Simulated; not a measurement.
Computed with DFT PBE, scalar-relativistic, plane waves, PAW. All cells share a 420 eV cutoff and Γ-centred k meshes spaced at most about 0.3 Å⁻¹ (about 0.25 or finer for metals, 2π included). No spin polarisation.

These are static total energies at zero pressure.

Two forms of GeSbTe₃ were relaxed alike.

A.

```xyz
5
Lattice="2.0775 1.1994 10.4006 -2.0775 1.1994 10.4006 0.0000 -2.3988 10.4006" Properties=species:S:1:pos:R:3 pbc="T T T"
Ge    0.0000    0.0000   18.7157
Sb    0.0000    0.0000   12.3383
Te    0.0000    0.0000   31.1746
Te    0.0000    0.0000   24.5691
Te    0.0000    0.0000    6.8074
```

B.

```xyz
5
Lattice="5.9182 0.0000 0.0000 0.0000 5.9182 0.0000 0.0000 0.0000 5.5432" Properties=species:S:1:pos:R:3 pbc="T T T"
Ge    2.9591    2.9591    2.7716
Sb    0.0000    0.0000    2.7716
Te    0.0000    2.9591    2.7716
Te    2.9591    0.0000    2.7716
Te    2.9591    2.9591    0.0000
```

Question: Which would you expect to be lower, and how large is the difference?

Answer: A is lower, by 0.38 eV/atom. A has Ge and Sb ordered on tetradymite sites, space group R3m (No. 160), 31.1 Å³/atom and no gap on its mesh; B has space group P4/mmm (No. 123), 38.8 Å³/atom and no gap. Counting all near atoms (for each partner element, those within 1.25 times its shortest distance or 1.15 times the sum of covalent radii, where it is the nearest in units of that sum or under 1.3; a slash parts the counts of unlike sites), A has Ge 6, Sb 6, Te 3/6 and B has Ge 6, Sb 4, Te 2/4. In A, Ge is surrounded by 3 Te at 2.83 Å and 3 Te at 3.16 Å; around Sb lie 6 Te at 3.02–3.10 Å; around Te on its first site lie 3 Sb at 3.10 Å and 3 Ge at 3.16 Å; 2 more sites not described. In B, Ge has 2 Te at 2.77 Å and 4 Te at 2.96 Å; Sb has 4 Te at 2.96 Å; Te on a site of symmetry mmm has 2 Ge at 2.96 Å and 2 Sb at 2.96 Å; 1 more site not described. Origin: A, reached from a Materials Project cell; B, invented.

No dispersion correction is applied, so the spacing and binding between layers, chains or molecules are poorly described (R3m), and this can change margins and order among such cells. These runs have no spin–orbit coupling, which can matter for Sb and Te. In R3m, P4/mmm an odd number of electrons in the primitive cell allows no gap without spin; a larger cell or a magnetic state could open one. Cells relaxed within their symmetry can be saddle points.

The tetradymite-type cell is clearly favoured over the P4/mmm arrangement, probably because it suits p-bonding better. Ge and Sb both sit in distorted octahedra of Te, where all three p orbitals can take part. In B, Sb has only four Te neighbours in a plane, leaving the p orbital normal to it without a Te partner, and the framework is much more open.

The split of the Ge–Te contacts in A into 2.83 and 3.16 Å resembles the distortion in GeTe, with the longer set weakly bonding. The inequivalent Te layers also favour it, since Te facing the interlayer gap has fewer cation neighbours and binds them more tightly.

With Ge(II), Sb(III) and telluride, the composition is one electron short of charge balance, unlike Sb₂Te₃ or GeSb₂Te₄. The metallic result for A therefore suggests holes in a mainly Te p valence band rather than a gap closed by the functional. The energy difference doesn't show that A would resist decomposition into GeTe, Sb₂Te₃ and Te.
